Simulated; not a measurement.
ZnO: one atom moved over a plane

All numbers below come from DFT PBE, scalar-relativistic, plane waves, PAW. Cutoff 420 eV, Γ-centred 12×12×6 k-points, Gaussian smearing of 0.05 eV. No spin polarisation. Energies are free energies at this smearing, counted from the undisturbed cell; pressure is positive in compression.

Zero of the scan (as given, not relaxed at this level; it stands at 4.9 GPa):

```
CELL_PARAMETERS angstrom
3.24940 0.00000 0.00000
-1.62470 2.81406 0.00000
0.00000 0.00000 5.20380
ATOMIC_POSITIONS crystal
Zn 0.33333 0.66667 0.00000
Zn 0.66667 0.33333 0.50000
O 0.33333 0.66667 0.38210
O 0.66667 0.33333 0.88210
```

Atom 3 (O) is moved by p along (0.707, 0.707, 0.000) and q along (0.000, 0.000, 1.000) (Å), all else fixed. Points are written (p, q).

Energy above the undisturbed cell in eV/cell (a dash: not computed):

| p \ q | -0.450 | -0.225 | 0.000 | 0.225 | 0.450 |
| --- | --- | --- | --- | --- | --- |
| -0.450 | 2.03 | 1.09 | 1.54 | ? | ? |
| -0.225 | 2.20 | – | – | – | – |
| 0.000 | ? | – | 0.00 | – | 0.64 |
| 0.450 | 1.81 | – | 0.63 | – | 1.78 |

(1) Fill in the withheld energies.

Answers

(1) (-0.450, 0.225): 2.57; (-0.450, 0.450): 3.59; (0.000, -0.450): 2.33.

Timing: 12 of the runs behind this (PBE single point; inputs of 4 atoms) took 9.7 to 51 s of wall time each (median 40 s), on one thread of AMD EPYC 7R43 (Zen 3). Launch command: `dft run input.yaml --threads 1 --pin off --max-ram 2560MiB --backend cpu --events-out ev --progress --plain --runs-dir out`. The hosts were shared with other jobs. The program was a development build.
